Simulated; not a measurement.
Here is a calculation.

File input.yaml:

```yaml
crystal:
  lattice:
    - [1.9815661262, 1.1440577364, 6.6610334788]
    - [-1.9815661262, 1.1440577364, 6.6610334788]
    - [0.0, -2.2881154728, 6.6610334788]
  atoms:
    - { symbol: Pt, position: [0.1296666667, 0.1296666667, 0.1296666667] }
    - { symbol: Pt, position: [0.8703333333, 0.8703333333, 0.8703333333] }
    - { symbol: Te, position: [0.402, 0.402, 0.402] }
    - { symbol: Te, position: [0.598, 0.598, 0.598] }
hamiltonian:
  xc: pbe
  pseudopotentials: { kind: paw }
kpoints:
  mp_grid: { grid: [8, 8, 8] }
  band_path:
    path:
      - [[0.0, 0.0, 0.0], [0.5, 0.0, 0.0], [0.5, 0.1863329093, -0.1863329093]]
      - [[0.8136670907, 0.5, 0.1863329093], [0.5, 0.5, 0.5], [0.0, 0.0, 0.0], [0.3431664546, 0.0, -0.3431664546]]
      - [[0.6568335454, 0.3431664546, 0.0], [0.5, 0.5, 0.0], [0.6568335454, 0.6568335454, 0.1863329093], [0.5, 0.5, 0.5]]
      - [[0.5, 0.0, 0.0], [0.8136670907, 0.3431664546, 0.3431664546]]
    npoints: 14
scf:
  occupations: { method: fermi_dirac, width: 0.05 }
  n_extra_bands: 10
output:
  forces: true
  stress: true
  eigenvalues: true
  fatbands: false
```

Potentials or basis: built-in PAW.

Command:

```sh
$ dft run input.yaml --threads 2 --pin off --max-ram 5632MiB --backend cpu --events-out ev --progress --plain --runs-dir out
```

Question: Estimate the largest force.

Answer: 0.381 eV/Å.

Question: Predict the band gap on the k mesh.

Answer: None (metal or under the smearing width).

Forces on the atoms (eV/Å):
```
Pt   0.000  0.000  0.125
Pt   0.000  0.000 -0.125
Te   0.000  0.000 -0.381
Te   0.000  0.000  0.381
```

Caveat: spin-orbit coupling is left out, which moves the levels of the heavy elements.

Cost: the PBE band structure behind this (4 atoms in its input) needed 8.4 s of wall time on 2 threads of Intel Xeon Platinum 8488C (Sapphire Rapids), with a peak memory of 0.56 GiB. The host was shared, and the program was a development build.
